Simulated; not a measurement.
Point defect: B on a C site in SiC

Method: DFT PBE, scalar-relativistic, plane waves, PAW. Run with 420 eV cutoff, 1×1×1 k-mesh, Gaussian smearing of 0.01 eV, collinear spin in charge 0 alone.

Host crystal, relaxed:

```
CELL_PARAMETERS angstrom
3.09412 0.00000 0.00000
-1.54706 2.67959 0.00000
0.00000 0.00000 10.12934
ATOMIC_POSITIONS crystal
Si 0.66667 0.33333 0.93784
Si 0.33333 0.66667 0.43784
Si 0.00000 0.00000 0.68790
Si 0.00000 0.00000 0.18790
C 0.66667 0.33333 0.74981
C 0.33333 0.66667 0.24981
C 0.00000 0.00000 0.50045
C 0.00000 0.00000 0.00045
```

Supercell of 32 atoms, rows in host cell vectors: 0 -2 0; -2 0 0; 0 0 -1. Atoms relax at the host's cell from a start displaced at random by 0.06 Å near the defect, so other minima may exist. The cell is small, so energies carry finite-size errors of tenths of an eV. The zone centre alone is far too coarse a mesh for this cell, so the numbers show that error and aren't the defect's converged properties. The host's Kohn–Sham gap is 2.22 eV.

Defect: B on a C site, charge 0.

Command:

```bash
dft run input.yaml --threads 4 --pin off --max-ram 8192MiB --backend cpu --events-out ev --progress --plain --runs-dir out
```

The input:

```yaml
crystal:
  lattice:
    - [3.0941201754, -5.3591733602, 0.0]
    - [-6.1882403609, 5.8e-09, 0.0]
    - [0.0, 0.0, -10.1293392025]
  atoms:
    - { symbol: Si, position: [0.3432554569, 0.181959612, 0.064973766], spin: 0.2 }
    - { symbol: Si, position: [0.8333333333, 0.1666666667, 0.0621558122] }
    - { symbol: Si, position: [0.3333333333, 0.6666666667, 0.0621558122] }
    - { symbol: Si, position: [0.8333333333, 0.6666666667, 0.0621558122] }
    - { symbol: Si, position: [0.1666666667, 0.3333333333, 0.5621558122] }
    - { symbol: Si, position: [0.6666666667, 0.3333333333, 0.5621558122] }
    - { symbol: Si, position: [0.1666666667, 0.8333333333, 0.5621558122] }
    - { symbol: Si, position: [0.6666666667, 0.8333333333, 0.5621558122] }
    - { symbol: Si, position: [0.5032028036, 0.4846390218, 0.3149707104], spin: 0.2 }
    - { symbol: Si, position: [1.0, 0.5, 0.3121004434] }
    - { symbol: Si, position: [0.4964688285, 1.0034374704, 0.3096063969], spin: 0.2 }
    - { symbol: Si, position: [1.0000927527, 1.0257724478, 0.3139937438], spin: 0.2 }
    - { symbol: Si, position: [0.5, 0.0, 0.8121004434] }
    - { symbol: Si, position: [1.0, 0.0, 0.8121004434] }
    - { symbol: Si, position: [0.5, 0.5, 0.8121004434] }
    - { symbol: Si, position: [1.0, 0.5, 0.8121004434] }
    - { symbol: B, position: [0.3270503624, 0.1568381529, 0.2579258236], spin: 0.2 }
    - { symbol: C, position: [0.8333333333, 0.1666666667, 0.250192554] }
    - { symbol: C, position: [0.3333333333, 0.6666666667, 0.250192554] }
    - { symbol: C, position: [0.8333333333, 0.6666666667, 0.250192554] }
    - { symbol: C, position: [0.1666666667, 0.3333333333, 0.750192554] }
    - { symbol: C, position: [0.6666666667, 0.3333333333, 0.750192554] }
    - { symbol: C, position: [0.1666666667, 0.8333333333, 0.750192554] }
    - { symbol: C, position: [0.6666666667, 0.8333333333, 0.750192554] }
    - { symbol: C, position: [0.0, 0.0, 0.4995521903] }
    - { symbol: C, position: [0.5, 0.0, 0.4995521903] }
    - { symbol: C, position: [0.0, 0.5, 0.4995521903] }
    - { symbol: C, position: [0.5, 0.5, 0.4995521903] }
    - { symbol: C, position: [0.5, 0.5, 0.9995521903] }
    - { symbol: C, position: [1.0, 0.5, 0.9995521903] }
    - { symbol: C, position: [0.5, 1.0, 0.9995521903] }
    - { symbol: C, position: [1.0, 1.0, 0.9995521903] }
  host:
    lattice:
      - [3.0941201805, -2.9e-09, 0.0]
      - [-1.5470600877, 2.6795866801, 0.0]
      - [0.0, 0.0, 10.1293392025]
    atoms:
      - { symbol: Si, position: [0.6666666667, 0.3333333333, 0.9378441878] }
      - { symbol: Si, position: [0.3333333333, 0.6666666667, 0.4378441878] }
      - { symbol: Si, position: [0.0, 0.0, 0.6878995566] }
      - { symbol: Si, position: [0.0, 0.0, 0.1878995566] }
      - { symbol: C, position: [0.6666666667, 0.3333333333, 0.749807446] }
      - { symbol: C, position: [0.3333333333, 0.6666666667, 0.249807446] }
      - { symbol: C, position: [0.0, 0.0, 0.5004478097] }
      - { symbol: C, position: [0.0, 0.0, 0.0004478097] }
basis:
  ecutwfc: 420
  xc_grid: 2
kpoints:
  mp_grid: { grid: [1, 1, 1], shift: [0.0, 0.0, 0.0] }
hamiltonian:
  xc: pbe
scf:
  occupations: { method: gaussian, width: 0.01 }
output:
  forces: true
  stress: false
  eigenvalues: true
  populations: true
  charged_corrections:
    defect_position: [0.33333333, 0.16666667, 0.25019255]
    epsilon: [[10.3445, 0.0, 0.0], [0.0, 10.3445, 0.0], [0.0, 0.0, 11.0257]]
magnetization:
  spin_polarized: true
relax:
  adjacent_minimum: "off"
  f_tol: 0.025
  max_steps: 45
```

From the output:

```
Warning: RAYON_NUM_THREADS=4 ignored (pool sized by the plan → 4); use --threads N
Crystal: 32 atoms, lattice volume = 335.928 Å³
Basis set: ecut = 420 eV, 6603 PW (Γ), exchange–correlation on 90×90×144 points (8 copies of the dense FFT grid, shifted against one another)
Bands: 96, of which v1, the nominal top of the filled ones, is band 64 counted from 1 (63 counted from 0)
Symmetry: 1 space group operations
Space group: P1 (ITA 1), of the structure as read, at distance tolerance 7.0e-5 Å
k-points: 1
relax step   1: F+E_penalty+E_count = -14076.56008105 eV  Δ(F+E_penalty+E_count) = +0.000e0 eV  max|allowed force component| = 3.781e0 eV/Å  Δτ_max = 0.0000 Å
relax step   2: F+E_penalty+E_count = -14077.26963548 eV  Δ(F+E_penalty+E_count) = -7.096e-1 eV  max|allowed force component| = 1.848e0 eV/Å  Δτ_max = 0.1111 Å
relax step   3: F+E_penalty+E_count = -14077.21459242 eV  Δ(F+E_penalty+E_count) = +5.504e-2 eV  max|allowed force component| = 2.243e0 eV/Å  Δτ_max = 0.2000 Å
relax step   4: F+E_penalty+E_count = -14077.48711314 eV  Δ(F+E_penalty+E_count) = -2.175e-1 eV  max|allowed force component| = 1.823e-1 eV/Å  Δτ_max = 0.0726 Å
relax step   5: F+E_penalty+E_count = -14077.49297798 eV  Δ(F+E_penalty+E_count) = -5.865e-3 eV  max|allowed force component| = 1.030e-1 eV/Å  Δτ_max = 0.0122 Å
relax step   6: F+E_penalty+E_count = -14077.49439141 eV  Δ(F+E_penalty+E_count) = -1.413e-3 eV  max|allowed force component| = 6.953e-2 eV/Å  Δτ_max = 0.0050 Å
relax step   7: F+E_penalty+E_count = -14077.49544945 eV  Δ(F+E_penalty+E_count) = -1.058e-3 eV  max|allowed force component| = 3.208e-2 eV/Å  Δτ_max = 0.0088 Å
relax step   8: F+E_penalty+E_count = -14077.49575679 eV  Δ(F+E_penalty+E_count) = -3.073e-4 eV  max|allowed force component| = 1.886e-2 eV/Å  Δτ_max = 0.0040 Å
SCF converged after 6 iterations
Free energy (F): -14077.495757 eV
E sigma→0 (E₀):  -14077.495757 eV
Fermi energy:    10.370435 eV
```

The relaxation gained 0.94 eV in 8 steps. It took 36 s on 4 threads of Intel(R) Xeon(R) Processor @ 2.50GHz (Skylake/Cascade Lake), with other jobs on the host, peak memory 0.61 GiB.